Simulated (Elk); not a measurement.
## A series in volume per atom on CdS

Results calculated with Elk 11.2.3 patched, not measured. All-electron APW+lo DFT of a crystal at fixed atoms; charges and moments inside the muffin-tin spheres and between them, moments signed along the start.

Cell of the first row (space group F-43m, No. 216):
```
CELL_PARAMETERS angstrom
0.00000 2.88290 2.88290
2.88290 0.00000 2.88290
2.88290 2.88290 0.00000
ATOMIC_POSITIONS crystal
Cd 0.00000 0.00000 0.00000
S 0.75000 0.75000 0.75000
```

Settings of every row: method all-electron APW+lo; functional PBE; relativity scalar; k mesh 7x7x7; filling fermi-dirac; smearing width 0.0272 eV; radius times cutoff 8; density cutoff 16 1/bohr; wave l max 10; potential l max 7; inner l max 3; radial mesh scale 2; empty states per atom 8; radial step 4; loop limit 120; point nuclei yes; added local orbitals S d.

Atom:
```
element  start moment (sign of the seed field)  sphere radius (Å)
     Cd                                      0               1.27
      S                                      0             1.0742
```

```
row  volume per atom (Å³)  interstitial charge (electrons)
  1                 23.96                           3.7161
  2                24.469                           3.7466
  3                24.979                           3.7752
  4                25.234                           3.7888
  5                25.489                           3.8020
  6                25.744                           3.8148
  7                25.999                           3.8271
  8                26.508                                ?
  9                27.018                           3.8729
```

Question: what interstitial charge should row 8 give?

Worked fit of interstitial charge. Take t = volume per atom − 25, in Å³. The shown rows have t = -1.04, -0.531, -0.021, 0.234, 0.489, 0.744, 0.999, 2.018. Least squares give interstitial charge = 3.77621 + 0.054334 × t − 0.003202 × t² electrons; a straight line predicts inner rows, each left out in turn, worse (root mean square 0.0023 against 0.00015 electrons). The rows lie off it by -0.0001, 0.0001, 0.0001, 0.0001, 0.0000, -0.0001, -0.0002, 0.0001. The withheld row has t = 1.508, so the fit gives 3.77621 + 0.054334 × (1.508) − 0.003202 × (1.508)² = 3.8509 electrons.

The calculation gave 3.8507 electrons. The fit lies 0.0002 electrons (0.13 % of the column's range) above it; its largest miss of a shown row is 0.0002 electrons.

Run times: 9 timed runs behind this (inputs of 2 atoms) took 63 to 77 s of wall time each (median 70 s), on one thread of Arm Neoverse N1. Launch command: `OMP_NUM_THREADS=1 elk`. The hosts were shared with other jobs.
